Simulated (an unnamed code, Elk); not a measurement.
**Deep levels in Sn**

```yaml
crystal:
  lattice:
    - [-2.02919, 2.02919, 1.66076]
    - [2.02919, -2.02919, 1.66076]
    - [2.02919, 2.02919, -1.66076]
  atoms:
    - { symbol: Sn, position: [0.00000, 0.00000, 0.00000] }
```

The cell is the one relaxed in the Materials Project (mp-55), not relaxed further here; entries there can be hypothetical.

These are results of DFT, PBE, all-electron APW+lo, Dirac cores, scalar-relativistic bands in Elk 11.2.3 with local patches, not measurements.

Numerical set-up: a Γ-centred 13×13×13 k mesh, Fermi–Dirac smearing of 0.0816 eV, R·Kmax = 8 on the mean sphere radius, lmax = 10, no spin polarisation; the unnamed code's LAPW agrees with Elk's plain run of this crystal in finding no gap (where the two part, Elk's levels and gaps are left out).

Levels are Kohn–Sham eigenvalues in eV below the Fermi level. Cores are solved by the Dirac equation on point nuclei, without Breit or QED terms; the bands are scalar-relativistic. These are initial-state values: measured binding energies are usually larger (except deep s levels of the heaviest atoms), while splittings and shifts carry over better.

(1) List the core levels of Sn.

(2) What are the spin–orbit splittings of the core shells of Sn?

Shifts from these values (positive: deeper below the Fermi level) under changes of the run:

```tsv
change	Sn 1s (eV)	Sn 4s (eV)
functional revPBE	?	?
functional AM05	-31.81	-0.32
```

(3) Fill in "Sn 1s (eV)" for the row "functional revPBE".

(4) Fill in "Sn 4s (eV)" for the row "functional revPBE".

Results:

(1) 1s 28991.6, 2s 4372.0, 2p1/2 4083.4, 2p3/2 3852.8, 3s 840.31, 3p1/2 723.12, 3p3/2 681.00, 3d3/2 473.96, 3d5/2 465.27, 4s 129.53.

(2) 2p 230.6 eV, 3p 42.1 eV, 3d 8.7 eV.

(3) +1.17.

(4) +0.08.

Wall time of the runs: unnamed code, 34 s. They ran on one thread of Arm Neoverse N1 (where recorded). The times give a sense of scale. Some hosts were shared, so the times are rough. The unnamed code was a development build.
